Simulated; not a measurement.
Ni3Pb2S2: single point with the program

System: Ni3Pb2S2 (parent space group No. 166, strained and rattled), 7 atoms in the cell.

Input (lattice in Å, positions in fractions of it)
```yaml
crystal:
  lattice:
    - [-2.771961, 4.899034, 0.099153]
    - [-5.526287, 0.010181, 0.046811]
    - [-2.804304, 1.70782, 4.597884]
  atoms:
    - { symbol: Pb, position: [0.83268, 0.136888, 0.730852] }
    - { symbol: Pb, position: [0.346336, 0.661155, 0.199112] }
    - { symbol: Ni, position: [0.834722, 0.675276, 0.195136], spin: 2.0 }
    - { symbol: Ni, position: [0.329249, 0.154325, 0.215699], spin: 2.0 }
    - { symbol: Ni, position: [0.836479, 0.153193, 0.210453], spin: 2.0 }
    - { symbol: S, position: [0.131746, 0.451076, 0.826695] }
    - { symbol: S, position: [0.554806, 0.878968, 0.534476] }
kpoints:
  mp_grid: { grid: [3, 3, 3] }
hamiltonian:
  xc: pbe
  pseudopotentials: { kind: paw, source: dft }
scf:
  occupations: { method: fermi_dirac, width: 0.15 }
output:
  forces: true
  stress: true
magnetization:
  spin_polarized: true
```

Level of theory: PBE, plane waves, PAW datasets (earlier set, tuned by hand).

Output, in brief

```yaml
Plane-wave_cutoff_used: 920 eV
Pressure: 0.68 GPa
Largest_force: 2.525 eV/Å on S6
Smearing_term_TS: 41.1 meV/atom
Net_moment: 0.00 μB
Valence_electrons: 110
Irreducible_k-points: 14
```

```
atom  Fx (eV/Å)  Fy (eV/Å)  Fz (eV/Å)  moment (μB)
 Pb1     -0.325     -0.144     -1.143         0.00
 Pb2      0.274     -0.174     -0.121         0.00
 Ni3      0.914      0.600     -0.017         0.00
 Ni4     -0.171     -0.497     -0.330         0.00
 Ni5     -0.574      0.265     -0.410         0.00
  S6      0.011      0.055      2.524         0.00
  S7     -0.128     -0.107     -0.503         0.00
```

Stress tensor in GPa, compression positive:
```
 1.15  0.27  0.89
 0.27 -0.61 -0.89
 0.89 -0.89  1.50
```

The stress includes the program's correction for the finite plane-wave basis.

All starting moments vanished in the run, so it ended non-magnetic; a magnetic state may lie lower. The k-mesh is coarse, so these values belong to this mesh and can lie far from the converged ones. Spin–orbit coupling is left out, which matters for 6p elements such as Tl, Pb and Bi.
